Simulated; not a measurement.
# Ta2CN (P4/mmm): equation of state

Aim: energy against volume of Ta2CN in PBEsol, for its equilibrium volume and stiffness.

All numbers are computed with an electronic-structure code; they aren't measurements. Logs are shortened: lines on timing, memory, paths and dates and some standing lists are left out, and cuts for length are marked.

**1. The crystal as given**

Symmetry: P4/mmm, No. 123, tetragonal system. The conventional cell has a = 3.147 Å, b = 3.147 Å, c = 4.458 Å, α = 90.00°, β = 90.00°, γ = 90.00°. Around Ta (site symmetry 4/mmm) lie 4 C at 2.23 Å and 2 N at 2.23 Å. Ta (site symmetry 4/mmm) has 4 N at 2.23 Å and 2 C at 2.23 Å as nearest neighbours. N (site symmetry 4/mmm) has 6 Ta at 2.23 Å as nearest neighbours. C (site symmetry 4/mmm) has 6 Ta at 2.23 Å as nearest neighbours.

The cell comes from a database or a generator and needn't be the stable form of this composition.

**2. Single point, PBEsol, 10.37 Å³/atom (volume scaled by 0.94)**

The input, input.yaml:

```yaml
crystal:
  lattice:
    - [3.0825292406, 0.0, 0.0]
    - [0.0, 3.0825292406, 0.0]
    - [0.0, 0.0, 4.3667009968]
  atoms:
    - { symbol: Ta, position: [0.5, 0.5, 0.5] }
    - { symbol: Ta, position: [0.0, 0.0, 0.0] }
    - { symbol: "N", position: [0.5, 0.5, 0.0] }
    - { symbol: C, position: [0.0, 0.0, 0.5] }
hamiltonian:
  xc: pbesol
  pseudopotentials: { kind: paw }
kpoints:
  mp_grid: { grid: [8, 8, 6] }
scf:
  occupations: { method: fermi_dirac, width: 0.05 }
output:
  forces: true
  stress: true
  eigenvalues: true
  write_density: true
  write_potential: true
  elf: true
  volumetric_format: npy
```

Potentials or basis: built-in PAW.

Started as:

```console
dft run input.yaml --threads 2 --pin off --max-ram 5632MiB --backend cpu --events-out ev --progress --plain --runs-dir out
```

The program printed:

```text
Warning: RAYON_NUM_THREADS=2 ignored (pool sized by the plan → 2); use --threads N
Engine: dft, x86_64-unknown-linux-gnu
Pseudopotentials: kind: paw
Pseudopotential: Ta, paw, valence charge 13, recommended cutoff 420 eV (normal), Ta.paw
Pseudopotential: N, paw, valence charge 5, recommended cutoff 420 eV (normal), N.paw
Pseudopotential: C, paw, valence charge 4, recommended cutoff 420 eV (normal), C.paw
Functional definition: PBEsol
  exchange = pbesol_x
  correlation = pbesol_c
Crystal: 4 atoms, lattice volume = 41.492 Å³
Basis set: ecut = 420 eV, 823 PW (Γ), exchange–correlation on 48×48×60 points (8 copies of the dense FFT grid, shifted against one another)
Bands: 22, of which v1, the nominal top of the filled ones, is band 18 counted from 1 (17 counted from 0)
Symmetry: 16 space group operations
Space group: P4/mmm (ITA 123), of the structure as read, at distance tolerance 3.5e-5 Å
k-points: 60 of 384
Non-local potential: Ta, projectors of the file, l = 0: 3, l = 1: 2, l = 2: 2, l = 3: 1
Non-local potential: N, projectors of the file, l = 0: 2, l = 1: 2, l = 2: 1
Non-local potential: C, projectors of the file, l = 0: 2, l = 1: 2, l = 2: 1
PAW form: soft (Blöchl's): semilocal exchange-correlation on the pseudo side does not see the compensation charge
PAW frozen core: Ta, regenerated for the run's functional, and the local potential with it (the file was generated under x = pbe(κ = 0.804, μ = 0.2195149727645171), c = pbe(β = 0.06672455060314922))
PAW frozen core: N, regenerated for the run's functional, and the local potential with it (the file was generated under x = pbe(κ = 0.804, μ = 0.2195149727645171), c = pbe(β = 0.06672455060314922))
PAW frozen core: C, regenerated for the run's functional, and the local potential with it (the file was generated under x = pbe(κ = 0.804, μ = 0.2195149727645171), c = pbe(β = 0.06672455060314922))
PAW one-centre angular grid: Ta, 590 points (default); XC on 64 Gauss nodes
PAW one-centre angular grid: N, 110 points (default); XC on 64 Gauss nodes
PAW one-centre angular grid: C, 110 points (default); XC on 64 Gauss nodes
Initial density: superposition of atomic densities (neutral atoms: chi_scale 0, normalization atom), corrected by the library's trained network
Initial wavefunctions: pseudopotential atomic-orbital guess
Functional: x = pbesol(κ = 0.804, μ = 0.12345679012345678), c = pbesol(β = 0.046)
SCF iter   1: F=—  HF=-20241.689823 eV  |F-HF|=—  |Δ(HF+E_count)|=         —  Δρ=1.46e-2  dr2=9.54e-2  ethr=1.77e-3  ⟨swp⟩=5.9  Hψ=12744  notcnv=0  defer=15
automatic band count: the SCF goes on with 26 bands, as 22 were too few: the levels above may hold too much charge
preconditioner: auto → Kerker (q_TF=auto, 2.652 Å⁻¹)  [metal: Δε(μ)=0.069 eV  Ē_g=11.040 eV  σ=0.050 eV  W_gap=0.33  n_scr=14 (ndim 8)  ℏωp=25.1 eV  f_vac=0.000  D(μ)=0.79/eV (n_scr^D=2)]
SCF iter   2: F=—  HF=-20241.666782 eV  |F-HF|=—  |Δ(HF+E_count)|=   2.30e-2  Δρ=2.88e-3  dr2=3.09e-3  ethr=2.73e-4  ⟨swp⟩=2.0  Hψ=2549  notcnv=0  defer=109
SCF iter   3: F=—  HF=-20241.666288 eV  |F-HF|=—  |Δ(HF+E_count)|=   4.94e-4  Δρ=1.26e-3  dr2=3.89e-4  ethr=8.84e-6  ⟨swp⟩=2.2  Hψ=1830  notcnv=0  defer=110
SCF iter   4: F=—  HF=-20241.666284 eV  |F-HF|=—  |Δ(HF+E_count)|=   3.87e-6  Δρ=2.55e-4  dr2=1.43e-5  ethr=1.11e-6  ⟨swp⟩=2.4  Hψ=1930  notcnv=0  defer=110
SCF iter   5: F=—  HF=-20241.666345 eV  |F-HF|=—  |Δ(HF+E_count)|=   6.11e-5  Δρ=4.21e-5  dr2=6.79e-7  ethr=4.09e-8  ⟨swp⟩=2.4  Hψ=2205  notcnv=0  defer=110
SCF iter   6: F=-20241.666345 eV  HF=-20241.666345 eV  |F-HF|=3.10e-8  |Δ(HF+E_count)|=   5.19e-8  Δρ=9.72e-6  dr2=4.75e-8  ethr=2.86e-10  ⟨swp⟩=12.8  Hψ=9979  notcnv=0
SCF 1 converged in 6 iterations: F = -20241.666345 eV  dr2 = 4.75e-8
SCF converged after 6 iterations
Free energy (F): -20241.666345 eV
Harris-Foulkes:  -20241.666345 eV  (|F-HF|=3.10e-8)
Internal energy: -20241.658948 eV  (E = F + TS)
E sigma→0 (E₀):  -20241.662647 eV
Entropy (-TS):   -0.007397 eV (-1.849 meV/atom)
Fermi energy:    21.773748 eV
--- Per-component energies (eV) ---
  E_band       = -81.174982
  E_kinetic    = 963.957765
  E_local      = -1086.995803  (includes V_loc(G=0)·N_el)
  E_nonlocal   = 107.857538
  E_hartree    = 371.225580
  E_xc         = -546.564913
  E_vxc        = -550.006613  (∫ρ·V_xc dr)
  E_paw        = -16764.352760  (= ΣΔE_a)
  E_vpaw       = -258.439882  (= ΣTr[D̂ρ^β])
  E_aug_tail   = 0.000363  (compensation charges beyond the density's cutoff)
  E_ewald      = -3287.263210
  E_core_change = 0.476492  (= ΣΔE_core)
  E_smearing   = -0.007397  (= −TS)
  E_closure    = 0.000000  (closes the sum)
  Σ components = -20241.666345   (vs F -20241.666345, Δ=0.00e0)
--- Forces (eV/Å), atoms counted from 1 ---
  atom   1  Ta     0.00000000     0.00000000     0.00000000
  atom   2  Ta     0.00000000     0.00000000     0.00000000
  atom   3  N      0.00000000    -0.00000000     0.00000000
  atom   4  C     -0.00000000     0.00000000     0.00000000
  max |Σ_I F_I| component: 3.61e-29 eV/Å
--- Stress (GPa, compression-positive) ---
       11.778087       0.000000       0.000000
        0.000000      11.778087       0.000000
        0.000000       0.000000      11.171490
  P = ⅓ Tr σ = 11.5759 GPa (115.759 kbar)
--- Band table (eV; the first three rows and the last of 60) ---
  k-point 0: bands = ["-47.3373", "-47.1000", "-14.3121", "-13.8871", "-13.8871", "-13.5046", "-13.4551", "-13.4551", "3.3754", "7.4656", "15.7547", "16.3666", "17.5262", "17.5262", "19.7165", "19.8333", "19.8627", "19.8627", "20.4771", "20.4771", "22.0605", "22.0713", "24.2174", "24.9938", "25.8077", "25.8077"]
  k-point 1: bands = ["-47.3354", "-47.1019", "-14.2659", "-13.8727", "-13.8727", "-13.5677", "-13.4701", "-13.4701", "3.5639", "7.6247", "15.1658", "16.5322", "17.3505", "17.3505", "17.9705", "19.4424", "19.4424", "19.4871", "21.3081", "21.3081", "22.1900", "23.5262", "24.0437", "25.6214", "25.7857", "25.7857"]
  k-point 2: bands = ["-47.3316", "-47.1059", "-14.1346", "-13.8402", "-13.8402", "-13.7325", "-13.5039", "-13.5039", "3.9805", "7.9658", "14.1948", "15.9281", "17.0126", "17.0646", "17.0646", "18.6795", "19.0674", "19.0674", "22.5258", "22.6944", "22.6944", "23.6005", "24.3416", "25.4355", "25.4355", "27.3171"]
  k-point 59: bands = ["-47.2860", "-47.0650", "-14.2300", "-14.2300", "-13.9327", "-13.9327", "-13.8534", "-13.8299", "4.8599", "9.4372", "14.3343", "15.0626", "15.0626", "15.8919", "16.2495", "16.2495", "21.8177", "21.8177", "23.0965", "23.0965", "25.6625", "25.9850", "26.2321", "26.7770", "26.8066", "28.6288"]
```

rho_z.tsv:

```text
# z_ang	rho[e/angstrom^3]
# format = dft-planar-average/11
# lattice	3.082529241	0.000000000	0.000000000
# lattice	0.000000000	3.082529241	0.000000000
# lattice	0.000000000	0.000000000	4.366700997
# sites	4
# site	73	1.541264620	1.541264620	2.183350498
# site	73	0.000000000	0.000000000	0.000000000
# site	7	1.541264620	1.541264620	0.000000000
# site	6	0.000000000	0.000000000	2.183350498
0.000000	1.495529e0
0.145557	1.450828e0
0.291113	1.300505e0
0.436670	1.046959e0
0.582227	7.579867e-1
0.727783	5.179484e-1
0.873340	3.694027e-1
1.018897	3.090869e-1
1.164454	3.119376e-1
1.310010	3.762672e-1
1.455567	5.228572e-1
1.601124	7.475663e-1
1.746680	9.999304e-1
1.892237	1.204055e0
2.037794	1.316085e0
2.183350	1.347518e0
2.328907	1.316085e0
2.474464	1.204055e0
2.620021	9.999304e-1
2.765577	7.475663e-1
2.911134	5.228572e-1
3.056691	3.762672e-1
3.202247	3.119376e-1
3.347804	3.090869e-1
3.493361	3.694027e-1
3.638917	5.179484e-1
3.784474	7.579867e-1
3.930031	1.046959e0
4.075588	1.300505e0
4.221144	1.450828e0
```

v_z.tsv:

```text
# z_ang	v_es[eV]	v_tot[eV]
# format = dft-planar-average/11
# xc	pbesol
# density_cutoff_ev	1680
# datasets	Ta=:simpson_from_first_knot:soft:shift=-1016877	N=:simpson_from_first_knot:soft:shift=-194789	C=:simpson_from_first_knot:soft:shift=-124771
# lattice	3.082529241	0.000000000	0.000000000
# lattice	0.000000000	3.082529241	0.000000000
# lattice	0.000000000	0.000000000	4.366700997
# sites	4
# site	73	1.541264620	1.541264620	2.183350498
# site	73	0.000000000	0.000000000	0.000000000
# site	7	1.541264620	1.541264620	0.000000000
# site	6	0.000000000	0.000000000	2.183350498
0.000000	-3.645506e0	-2.039566e1
0.145557	-2.421867e0	-1.896664e1
0.291113	9.335586e-1	-1.496482e1
0.436670	5.511606e0	-9.351810e0
0.582227	1.014739e1	-3.404692e0
0.727783	1.382874e1	1.564539e0
0.873340	1.621040e1	4.898244e0
1.018897	1.750590e1	6.489077e0
1.164454	1.753516e1	6.501101e0
1.310010	1.625563e1	4.837059e0
1.455567	1.390629e1	1.486563e0
1.601124	1.040322e1	-3.242442e0
1.746680	5.861674e0	-8.989937e0
1.892237	1.247602e0	-1.454232e1
2.037794	-2.230646e0	-1.862203e1
2.183350	-3.542616e0	-2.012482e1
2.328907	-2.230646e0	-1.862203e1
2.474464	1.247602e0	-1.454232e1
2.620021	5.861674e0	-8.989937e0
2.765577	1.040322e1	-3.242442e0
2.911134	1.390629e1	1.486563e0
3.056691	1.625563e1	4.837059e0
3.202247	1.753516e1	6.501101e0
3.347804	1.750590e1	6.489077e0
3.493361	1.621040e1	4.898244e0
3.638917	1.382874e1	1.564539e0
3.784474	1.014739e1	-3.404692e0
3.930031	5.511606e0	-9.351810e0
4.075588	9.335586e-1	-1.496482e1
4.221144	-2.421867e0	-1.896664e1
```

Wall time 1.4 s (2 threads of Intel Xeon 6975P-C (Granite Rapids), shared host); peak memory 0.38 GiB.

What came out:

* Free energy: -20241.6663 eV
* Pressure: 11.6 GPa
* Band gap on the k mesh: none (metal or under the smearing width)

Caveat: the pressure holds a Pulay correction of +0.4 GPa for the finite cutoff; the PAW data sets come from PBE, with cores solved anew for the run's functional, which leaves a small shift of forces and pressure.

[end of part 1 of 2]
